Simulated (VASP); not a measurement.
# ZrH (P4_2/mmc) in VASP: notebook

One crystal, ZrH, is run at these levels: PBE; tasks: single point.

All numbers are computed with VASP 6.6.1; they aren't measurements. Logs are shortened: lines on timing, memory, paths and dates and some standing lists are left out, and cuts for length are marked.

## 1. The crystal as given

The structure is tetragonal, space group P4_2/mmc (No. 131). The conventional cell has a = 3.243 Å, b = 3.243 Å, c = 4.948 Å, α = 90.00°, β = 90.00°, γ = 90.00°. Zr (site symmetry mmm) is surrounded by 4 H at 2.04 Å. Around H (site symmetry -4m2) lie 4 Zr at 2.04 Å.

## 2. Single point, PBE

INCAR reads:

```
  ALGO = Fast
  EDIFF = 1E-6
  ENCUT = 450
  GGA = PE
  ISIF = 2
  ISMEAR = 0
  LASPH = T
  LCHARG = F
  LREAL = F
  LWAVE = F
  NBANDS = 21
  NELM = 100
  PREC = Accurate
  SIGMA = 0.02
```

KPOINTS reads:

```
k-points
0
Gamma
  4 4 3
```

POSCAR reads:

```
ZrH
1.0
    3.2427916985      0.0000000000      0.0000000000
    0.0000000000      3.2427916985      0.0000000000
    0.0000000000      0.0000000000      4.9480000000
Zr H
2 2
Direct
    0.5000000000      0.0000000000      0.5000000000
    0.0000000000      0.5000000000      0.0000000000
    0.0000000000      0.0000000000      0.2500000000
    0.0000000000      0.0000000000      0.7500000000
```

Potentials or basis: VASP PAW PBE potentials, release 64 (Zr_sv_GW, H_GW).

Command:

```
> cat potpaw_PBE.64/Zr_sv_GW/POTCAR potpaw_PBE.64/H_GW/POTCAR > POTCAR
> mpirun -np 1 vasp_std > vasp.out
```

OUTCAR:

```text
EDIFF = 1E-6
   ENCUT = 450
   GGA = PE
   ISIF = 2
   ISMEAR = 0
   LASPH = T
   LREAL = F
   NELM = 100
   PREC = Accurate

 ion  position               nearest neighbor table
   1  0.500  0.000  0.500-
   2  0.000  0.500  0.000-
   3  0.000  0.000  0.250-
   4  0.000  0.000  0.750-

  LATTYP: Found a simple tetragonal cell.
 ALAT       =     3.2427916985
 C/A-ratio  =     1.5258457712

  Lattice vectors:

 A1 = (   3.2427916985,   0.0000000000,   0.0000000000)
 A2 = (   0.0000000000,   3.2427916985,   0.0000000000)
 A3 = (   0.0000000000,   0.0000000000,   4.9480000000)

Analysis of symmetry for initial positions (statically):
=====================================================================
 Subroutine PRICEL returns:
 Original cell was already a primitive cell.

 Routine SETGRP: Setting up the symmetry group for a
 simple tetragonal supercell.

 Subroutine GETGRP returns: Found 16 space group operations
 (whereof  8 operations were pure point group operations)
 out of a pool of 16 trial point group operations.

The static configuration has the point symmetry D_2h.
 The point group associated with its full space group is D_4h.

Analysis of symmetry for dynamics (positions and initial velocities):
=====================================================================
 Subroutine PRICEL returns:
 Original cell was already a primitive cell.

 Routine SETGRP: Setting up the symmetry group for a
 simple tetragonal supercell.

 Subroutine GETGRP returns: Found 16 space group operations
 (whereof  8 operations were pure point group operations)
 out of a pool of 16 trial point group operations.

The dynamic configuration has the point symmetry D_2h.
 The point group associated with its full space group is D_4h.

 Subroutine INISYM returns: Found 16 space group operations
 (whereof  8 operations are pure point group operations),
 and found     1 'primitive' translations

----------------------------------------------------------------------------------------

                                     Primitive cell

  volume of cell :      52.0317

  direct lattice vectors                    reciprocal lattice vectors
     3.242791699  0.000000000  0.000000000     0.308376267  0.000000000  0.000000000
     0.000000000  3.242791699  0.000000000     0.000000000  0.308376267  0.000000000
     0.000000000  0.000000000  4.948000000     0.000000000  0.000000000  0.202101859

[... 74 lines left out ...]
   EDIFF  = 0.1E-05   stopping-criterion for ELM
   LREAL  =      F    real-space projection
   EDIFFG = 0.1E-04   stopping-criterion for IOM
   NSW    =      0    number of steps for IOM
   IBRION =     -1    ionic relax: 0-MD 1-quasi-New 2-CG
   NFREE  =      0    steps in history (QN), initial steepest desc. (CG)
   ISIF   =      2    stress and relaxation
   ISYM   =      2    0-nonsym 1-usesym 2-fastsym
   POTIM  = 0.5000    time-step for ionic-motion
   TEBEG  =    0.0;   TEEND  =   0.0 temperature during run
   PSTRESS=    0.0 pullay stress
   NELECT =      26.0000    total number of electrons
   NUPDOWN=      -1.0000    fix difference up-down
   EMIN   =  10.00;   EMAX   =-10.00  energy-range for DOS
   EFERMI =   0.00;   METHOD = LEGACY
   ISMEAR =     0;   SIGMA  =   0.02  broadening in eV -4-tet -1-fermi 0-gaus
   EFERMI_NEDOS =   21; number of points for ismear=-14 and -15
   IALGO  =     68    algorithm
   IMIX   =      4    mixing-type and parameters
     AMIX     =   0.40;   BMIX     =  1.00
     AMIX_MAG =   1.60;   BMIX_MAG =  1.00
  volume/ion in A,a.u.               =      13.01        87.78
  Fermi-wavevector in a.u.,A,eV,Ry     =   1.299102  2.454947 22.962100  1.687667
  Thomas-Fermi vector in A             =   2.430388
   LORBIT       =      0    0 simple, 1 ext, 2 COOP (PROOUT), +10 PAW based schemes
   GGA     = PE    functional components
   LHFCALC =     F    Hartree Fock is set to
   AEXX    =    0.0000 exact exchange contribution
   IVDW    =     0    specifies the selected vdW correction
   LEPSILON=     F    determine dielectric tensor
   LRPA    =     F    only Hartree local field effects (RPA)
 non-spin polarized calculation
 RMM-DIIS sequential band-by-band and
 Gauss-broadening in eV      SIGMA  =   0.02
  energy-cutoff  :      450.00
  volume of cell :       52.03
 maximum number of plane-waves:      1136
 NGX is ok and might be reduce to    24
   NGX = 11   NGY = 11   NGZ = 17

 number of electron      26.0000000 magnetization

 Free energy of the ion-electron system (eV)
  ---------------------------------------------------
  ext. energy  EPLUGINS =         0.00000000
  ---------------------------------------------------
  free energy    TOTEN  =       -29.05327786 eV

  energy without entropy =      -29.05215007  energy(sigma->0) =      -29.05271396

 E-fermi :   8.2102     XC(G=0): -11.0349

 val. band max:        8.2056714207   @ k =   0.5000   0.0000   0.3333
 cond. band min:       8.2104220323   @ k =   0.0000   0.0000   0.0000
 fundamental gap:      0.0047506116
 Fermi energy:         8.2102285741

 k-point     1 :       0.0000    0.0000    0.0000
  band No.  band energies     occupation
      1     -40.7683      2.00000
      2     -40.6624      2.00000
      3     -19.1396      2.00000
      4     -18.6523      2.00000
      5     -18.6523      2.00000
      6     -18.4443      2.00000
[... 277 lines left out ...]
     20      14.8178      0.00000
     21      15.1674      0.00000

------------------------ aborting loop because EDIFF is reached ----------------------------------------

  FORCE on cell =-STRESS in cart. coord.  units (eV):
  Direction    XX          YY          ZZ          XY          YZ          ZX
  --------------------------------------------------------------------------------------
  -------------------------------------------------------------------------------------
  Total       -0.3159080     -0.3159080      0.5083960      0.0000000      0.0000000      0.0000000
  in kB       -9.7275486     -9.7275486     15.6547059      0.0000000      0.0000000      0.0000000
  external PRESSURE =      -1.2667971 kB  Pullay stress =       0.0000000 kB

 VOLUME and BASIS-vectors are now :
 -----------------------------------------------------------------------------
  energy-cutoff  :      450.00
  volume of cell :       52.03
      direct lattice vectors                 reciprocal lattice vectors
     3.242791699  0.000000000  0.000000000     0.308376267  0.000000000  0.000000000
     0.000000000  3.242791699  0.000000000     0.000000000  0.308376267  0.000000000
     0.000000000  0.000000000  4.948000000     0.000000000  0.000000000  0.202101859

 POSITION                                       TOTAL-FORCE (eV/Angst)
 -----------------------------------------------------------------------------------
      1.62140      0.00000      2.47400         0.000000      0.000000      0.000000
      0.00000      1.62140      0.00000         0.000000      0.000000      0.000000
      0.00000      0.00000      1.23700        -0.000000     -0.000000      0.000000
      0.00000      0.00000      3.71100         0.000000      0.000000     -0.000000
 -----------------------------------------------------------------------------------
    total drift:                                0.000000      0.000000     -0.000000

  FREE ENERGIE OF THE ION-ELECTRON SYSTEM (eV)
  ---------------------------------------------------
  free  energy   TOTEN  =       -29.0532778640 eV

  energy  without entropy=      -29.0521500652  energy(sigma->0) =      -29.05271396
```

stdout:

```text
POSCAR found type information on POSCAR ZrH
 POSCAR found :  2 types and       4 ions
 scaLAPACK will be used
 LDA part: xc-table for (Slater+PW92), standard interpolation
 POSCAR, INCAR and KPOINTS ok, starting setup
 FFT: planning ... GRIDC
 FFT: planning ... GRID_SOFT
 FFT: planning ... GRID
 WAVECAR not read
 entering main loop
```

Run time: 10 s. Hardware: 1 thread of Intel Xeon 6975P-C (Granite Rapids), shared host; peak memory 0.15 GiB.

Results:

- Free energy: -29.0533 eV
- Pressure: -0.1 GPa
- Band gap on the k mesh: none (metal or under the smearing width)

Caveat: the k mesh is coarse (spacing up to 0.48 Å⁻¹), so the values aren't converged.

## 3. Single point, PBE

INCAR reads:

```
  PREC = Accurate
  ENCUT = 450
  EDIFF = 1E-6
  ISMEAR = 0
  SIGMA = 0.02
  LREAL = False
  LASPH = True
  NELM = 80
  ALGO = Normal
  ISIF = 2
  LWAVE = False
  LCHARG = False
  GGA = PE
```

KPOINTS reads:

```
regular mesh
0
Gamma
  3 3 2
```

POSCAR is that of step 2.

Potentials or basis: VASP PAW PBE potentials, release 64 (Zr_sv_GW, H_GW).

Command:

```
> cat potpaw_PBE.64/Zr_sv_GW/POTCAR potpaw_PBE.64/H_GW/POTCAR > POTCAR
> mpirun -np 1 vasp_std > vasp.out
```

OUTCAR:

```text
PREC = Accurate
   ENCUT = 450
   EDIFF = 1E-6
   ISMEAR = 0
   LREAL = False
   LASPH = True
   NELM = 80
   ISIF = 2
   GGA = PE

 ion  position               nearest neighbor table
   1  0.500  0.000  0.500-
   2  0.000  0.500  0.000-
   3  0.000  0.000  0.250-
   4  0.000  0.000  0.750-

  LATTYP: Found a simple tetragonal cell.
 ALAT       =     3.2427916985
 C/A-ratio  =     1.5258457712

  Lattice vectors:

 A1 = (   3.2427916985,   0.0000000000,   0.0000000000)
 A2 = (   0.0000000000,   3.2427916985,   0.0000000000)
 A3 = (   0.0000000000,   0.0000000000,   4.9480000000)

Analysis of symmetry for initial positions (statically):
=====================================================================
 Subroutine PRICEL returns:
 Original cell was already a primitive cell.

 Routine SETGRP: Setting up the symmetry group for a
 simple tetragonal supercell.

 Subroutine GETGRP returns: Found 16 space group operations
 (whereof  8 operations were pure point group operations)
[... 150 lines left out ...]

  energy without entropy =      -28.99557979  energy(sigma->0) =      -28.99658290

 E-fermi :   8.1989     XC(G=0): -11.0338

 val. band max:        8.1907084949   @ k =   0.0000   0.0000   0.5000
 cond. band min:       8.1994622737   @ k =   0.0000   0.0000   0.0000
 fundamental gap:      0.0087537789
 Fermi energy:         8.1989186685

 k-point     1 :       0.0000    0.0000    0.0000
  band No.  band energies     occupation
      1     -40.7769      2.00000
      2     -40.6711      2.00000
      3     -19.1253      2.00000
      4     -18.6778      2.00000
      5     -18.6778      2.00000
      6     -18.4302      2.00000
[... 97 lines left out ...]
      4     -19.0549      2.00000
      5     -18.8242      2.00000
      6     -18.8242      2.00000
[... 9 lines left out ...]
     16      10.0434      0.00000
     17      11.1433      0.00000

------------------------ aborting loop because EDIFF is reached ----------------------------------------

  FORCE on cell =-STRESS in cart. coord.  units (eV):
  Direction    XX          YY          ZZ          XY          YZ          ZX
  --------------------------------------------------------------------------------------
  -------------------------------------------------------------------------------------
  Total       -0.9236168     -0.9236168      1.4454382      0.0000000      0.0000000      0.0000000
  in kB      -28.4403292    -28.4403292     44.5084355      0.0000000      0.0000000      0.0000000
  external PRESSURE =      -4.1240743 kB  Pullay stress =       0.0000000 kB

 VOLUME and BASIS-vectors are now :
 -----------------------------------------------------------------------------
  energy-cutoff  :      450.00
  volume of cell :       52.03
      direct lattice vectors                 reciprocal lattice vectors
     3.242791699  0.000000000  0.000000000     0.308376267  0.000000000  0.000000000
     0.000000000  3.242791699  0.000000000     0.000000000  0.308376267  0.000000000
     0.000000000  0.000000000  4.948000000     0.000000000  0.000000000  0.202101859

 POSITION                                       TOTAL-FORCE (eV/Angst)
 -----------------------------------------------------------------------------------
      1.62140      0.00000      2.47400         0.000000      0.000000      0.000000
      0.00000      1.62140      0.00000         0.000000      0.000000      0.000000
      0.00000      0.00000      1.23700         0.000000      0.000000     -0.000000
      0.00000      0.00000      3.71100         0.000000      0.000000      0.000000
 -----------------------------------------------------------------------------------
    total drift:                                0.000000      0.000000     -0.000000

  FREE ENERGIE OF THE ION-ELECTRON SYSTEM (eV)
  ---------------------------------------------------
  free  energy   TOTEN  =       -28.9975860188 eV

  energy  without entropy=      -28.9955797881  energy(sigma->0) =      -28.99658290
```

OSZICAR:

```text
N       E                     dE             d eps       ncg     rms          rms(c)
DAV:   1     0.205938477711E+03    0.20594E+03   -0.14004E+04   212   0.131E+03
DAV:   2    -0.172473702789E+02   -0.22319E+03   -0.22063E+03   336   0.484E+02
DAV:   3    -0.317496049256E+02   -0.14502E+02   -0.14452E+02   279   0.107E+02
DAV:   4    -0.320886475938E+02   -0.33904E+00   -0.33858E+00   320   0.234E+01
DAV:   5    -0.320989553628E+02   -0.10308E-01   -0.10305E-01   280   0.255E+00    0.815E+00
DAV:   6    -0.294825322672E+02    0.26164E+01   -0.46149E+00   269   0.154E+01    0.389E+00
DAV:   7    -0.290011378184E+02    0.48139E+00   -0.27350E+00   238   0.102E+01    0.126E+00
DAV:   8    -0.290044995697E+02   -0.33618E-02   -0.20468E-01   248   0.541E+00    0.446E-01
DAV:   9    -0.289986581713E+02    0.58414E-02   -0.14279E-02   302   0.127E+00    0.209E-01
DAV:  10    -0.289976210321E+02    0.10371E-02   -0.81211E-03   296   0.620E-01    0.737E-02
DAV:  11    -0.289976036578E+02    0.17374E-04   -0.19038E-04   277   0.148E-01    0.577E-02
DAV:  12    -0.289975869154E+02    0.16742E-04   -0.17166E-04   280   0.990E-02    0.135E-02
DAV:  13    -0.289975860188E+02    0.89664E-06   -0.84571E-06   246   0.229E-02
   1 F= -.28997586E+02 E0= -.28996583E+02  d E =-.200623E-02
```

Run time: 43 s. Hardware: 1 thread of Intel Xeon Platinum 8175M at 2.50GHz (Skylake/Cascade Lake), shared host; peak memory 0.15 GiB.

What came out:

```
Free energy            : -28.9976 eV
Pressure               : -0.4 GPa
Band gap on the k mesh : none (metal or under the smearing width)
```

Stress tensor (GPa, compression positive):
```
-2.84  0.00  0.00
 0.00 -2.84  0.00
 0.00  0.00  4.45
```

Caveat: the k mesh is coarse (spacing up to 0.65 Å⁻¹), so the values aren't converged.

## 4. The reference run

An earlier run on the cell as given: functional PBE; potentials or basis VASP PAW PBE potentials, release 64 (Zr_sv, H); cutoff 520 eV; k mesh 8 × 8 × 6; occupations fermi-dirac, width 0.05 eV; no spin polarisation.

- Pressure: 1.0 GPa
- Band gap on the k mesh: none (metal or under the smearing width)

## 5. Overview

```csv
potentials or basis,k mesh,cutoff (eV),smearing,mesh quality,gap on the mesh (eV),pressure (GPa)
"VASP PAW PBE potentials, release 64 (Zr_sv_GW, H_GW)",4 × 4 × 3,450,gaussian 0.02 eV,coarse,none,-0.1
"VASP PAW PBE potentials, release 64 (Zr_sv_GW, H_GW)",3 × 3 × 2,450,gaussian 0.02 eV,coarse,none,-0.4
"VASP PAW PBE potentials, release 64 (Zr_sv, H)",8 × 8 × 6,520,fermi-dirac 0.05 eV,not flagged,none,1.0
```

Alike in all rows: task single point; level PBE; no spin polarisation; cell as given.

Caveats: some runs use coarse meshes.

Total energies depend on the potentials used, so only differences within one code and one set of settings carry meaning.
